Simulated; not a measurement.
## How much do the gradients of BiF3 with Al replacing Bi depend on the method?

Cell: a supercell of BiF3 (space group Pnma) built from an entry of the Crystallography Open Database (COD), with the ions relaxed around the defect (PBE).

Space group Cm (No. 8); a = 9.6828, b = 14.0306, c = 8.1542 Å, β = 126.42°.

| site | Wyckoff | site symmetry | x | y | z |
| --- | --- | --- | --- | --- | --- |
| Al | 2a | m | 0.3824 | 0.5000 | 0.5819 |
| Bi2 | 2a | m | 0.9694 | 0.5000 | 0.6308 |
| Bi3 | 4b | 1 | 0.3300 | 0.2523 | 0.8679 |
| Bi5 | 2a | m | 0.4197 | 0.5000 | 0.1644 |
| Bi6 | 2a | m | 0.8976 | 0.5000 | 0.0934 |
| Bi7 | 4b | 1 | 0.2928 | 0.2488 | 0.3758 |
| F9 | 4b | 1 | 0.7368 | 0.4011 | 0.8296 |
| F10 | 4b | 1 | 0.2264 | 0.4069 | 0.8466 |
| F11 | 4b | 1 | 0.3639 | 0.3505 | 0.6473 |
| F12 | 4b | 1 | 0.8957 | 0.3419 | 0.6662 |
| F13 | 4b | 1 | 0.3877 | 0.5816 | 0.4004 |
| F14 | 4b | 1 | 0.8654 | 0.5951 | 0.3373 |
| F15 | 4b | 1 | 0.0311 | 0.1466 | 0.1747 |
| F16 | 4b | 1 | 0.0338 | 0.6559 | 0.1662 |
| F25 | 2a | m | 0.1776 | 0.0000 | 0.4576 |
| F26 | 2a | m | 0.1636 | 0.5000 | 0.4634 |
| F27 | 4b | 1 | 0.2120 | 0.7491 | 0.0421 |
| F29 | 2a | m | 0.0601 | 0.5000 | 0.9803 |
| F30 | 2a | m | 0.0139 | 0.0000 | 0.8435 |
| F31 | 4b | 1 | 0.0821 | 0.2470 | 0.5382 |

One atom of each set is listed; the run and its k-mesh use a cell of 32 atoms with edges of 8.52, 8.15, 9.61 Å.

First run. All values are calculated (DFT, PBE, plane waves and PAW, scalar-relativistic, 420 eV cutoff, Γ-centred 3×3×3 k-points, Fermi–Dirac smearing 0.01 eV), not measured.

```tsv
site	V_zz (10²¹ V/m²)	η
Al	-3.59	0.54
Bi2	18.35	0.66
Bi3	12.78	0.80
Bi5	28.0	0.42
Bi6	19.00	0.64
Bi7	18.32	0.53
F11	-6.77	0.43
F12	-7.25	0.33
F13	7.48	0.94
F14	-7.21	0.34
F15	6.93	0.74
F16	-6.76	0.53
F27	8.98	0.63
F30	10.20	0.51
```

Second run. The same atoms and settings, except that the functional is r2SCAN and the cutoff is 500 eV.

(1) What does the second run give?

Answers

(1) 

```csv
site,V_zz,η,change of V_zz
Al,-3.52,0.56,+0.07
Bi2,17.57,0.68,-0.78
Bi3,11.72,0.85,-1.06
Bi5,27.7,0.45,-0.25
Bi6,18.40,0.72,-0.60
Bi7,17.67,0.53,-0.65
F11,-6.35,0.47,+0.42
F12,-6.90,0.33,+0.35
F13,7.51,0.84,+0.03
F14,-6.85,0.35,+0.36
F15,6.65,0.69,-0.28
F16,-6.39,0.54,+0.37
F27,8.61,0.64,-0.37
F30,10.17,0.53,-0.03
```

The largest change of V_zz is on Bi3, from 12.78 to 11.72. In per cent, |V_zz| changes by -2 on Al, -8 to -1 on Bi, -6 to 0 on F (all sites that start above 0.5). The table leaves out 6 of the 20 sites, with |V_zz| up to 12.22; their tensors move by 0.34 at most along any direction. The statements above cover all sites.

The defect repeats with the cell of 32 atoms, so it feels its images: sites between two images don't show the values beside a lone defect, and zeros or small values of η there can come from the images' arrangement. Bi and F carry a gradient in the pure host already, so the values there aren't the defect's effect alone. The relaxation keeps the site symmetry m of the start, so the impurity can move only within its mirror plane; a start off the site could end lower. Spin–orbit coupling is left out, which by the program's warning shifts gradients at and beside heavy atoms such as Bi by some per cent, and by up to a factor of two.
For the second run: With these PAW files V_zz is typically within 2 to 3 % of all-electron values, but misses above 10 % occur on Al.

Timing: of two timed runs behind this (inputs of 32 atoms), the shorter took 6.3 min of wall time and the longer 18 min, on one thread of Arm Neoverse V1. Launch command: `dft run input.yaml --threads 1 --pin off --max-ram 3072MiB --backend cpu --events-out ev --progress --plain --runs-dir out`. The machines were shared with other jobs. The program was a development build.
